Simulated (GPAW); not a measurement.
YS:

```
CELL_PARAMETERS angstrom
0.00000 2.74365 2.74365
2.74365 0.00000 2.74365
2.74365 2.74365 0.00000
ATOMIC_POSITIONS crystal
Y 0.50000 0.50000 0.50000
S 0.00000 0.00000 0.00000
```

Base run:

* Program: GPAW 26.7.0
* Functional: PBEsol
* Potentials or basis: PAW data sets generated in the run's folder for this functional
* Cutoff: 450 eV
* Basis: pw
* k mesh: 7 × 7 × 7
* Occupations: fermi-dirac, width 0.05 eV
* Spin: no spin polarisation

Its results: band gap on the k mesh none (metal or under the smearing width); pressure -1.9 GPa.

**Question.** The run is repeated on the same cell with these changes: functional from PBEsol to LDA; potentials or basis from PAW data sets generated in the run's folder for this functional to the program's PAW data sets (release 1.2.1) made for this functional. What comes out?

**Answer.** Band gap on the k mesh none (metal or under the smearing width); pressure -4.4 GPa.

Caveats: the cutoff is short for stress and forces, so pressures can be off by a GPa or more.

Not every run made on this cell is shown here.

Wall-clock times with 2 atoms in the input: PBEsol single point, 7.5 s on one thread of Arm Neoverse V2; LDA single point, 9.5 s on one thread of Intel Xeon Platinum 8488C (Sapphire Rapids). This isn't a like-for-like benchmark. The hosts were shared with other jobs, which can slow a run.
